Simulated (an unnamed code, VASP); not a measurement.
Given: the input of a run of the unnamed code on Bi.

Contents of input.yaml:

```yaml
crystal:
  lattice:
    - [-1.9814305318, 1.9814305318, 1.9814305318]
    - [1.9814305318, -1.9814305318, 1.9814305318]
    - [1.9814305318, 1.9814305318, -1.9814305318]
  atoms:
    - { symbol: Bi, position: [0.0, 0.0, 0.0] }
kpoints:
  mp_grid: { grid: [9, 9, 9] }
scf:
  occupations: { method: fermi_dirac, width: 0.05 }
hamiltonian:
  xc: rpbe
  pseudopotentials: { kind: all_electron, lapw: { basis_error: 0.001 } }
output:
  forces: true
  stress: true
relax:
  f_tol: 0.005
  max_steps: 60
  cell: {}
```

Potentials or basis: all-electron LAPW, scalar-relativistic.

Command:

```console
$ dft run input.yaml --threads 1 --pin off --max-ram 3072MiB --backend cpu --events-out ev --progress --plain --runs-dir out
```

Task: Set up the same calculation for VASP 6.6.1. Potentials there: VASP PAW PBE potentials, release 64 (Bi_d).

Result: As run (the cutoff follows the program's own potentials):

INCAR

```
PREC = Accurate ; ENCUT = 600
EDIFF = 1E-6 ; ISMEAR = -1
SIGMA = 0.05 ; LREAL = F
LASPH = T ; NELM = 100
ALGO = Normal ; ISIF = 3
LWAVE = F ; LCHARG = F
GGA = RP ; IBRION = 2
NSW = 80 ; EDIFFG = -0.005
```

File KPOINTS:

```
Automatic mesh
0
Gamma
  9 9 9
```

POSCAR

```
Bi
1.0
   -1.9814305318      1.9814305318      1.9814305318
    1.9814305318     -1.9814305318      1.9814305318
    1.9814305318      1.9814305318     -1.9814305318
Bi
1
Direct
    0.0000000000      0.0000000000      0.0000000000
```

Potentials or basis: VASP PAW PBE potentials, release 64 (Bi_d).

The run is started by

```bash
$ cat potpaw_PBE.64/Bi_d/POTCAR > POTCAR
$ mpirun -np 1 vasp_std > vasp.out
```

Both were run:

|  | VASP | unnamed code | unnamed code less VASP |
| --- | --- | --- | --- |
| relaxed volume (Å³/atom) | 32.46 | 32.52 | +0.052 |
| relaxed cell length with the largest relative difference (Å) | 3.481 | 3.483 | +0.0018 |
| energy change over the relaxation (meV/atom) | -9 | -9 | -0.2 |

The unnamed code ran all-electron here, so the differences hold the error of VASP's frozen core and of both bases.

Caveats: the PAW data sets were made with another functional, which shifts forces and pressure a little (VASP).

How long it took:

- unnamed code: 7.4 s of wall time on 1 thread of an Arm Neoverse V2, started by `dft run input.yaml --threads 1 --pin off --max-ram 3072MiB --backend cpu --events-out ev --progress --plain --runs-dir out`.

Each time is that of a single run on a shared host, so it is rough. The unnamed code's time covers its whole relaxation, of 4 steps. The unnamed code was a development build.
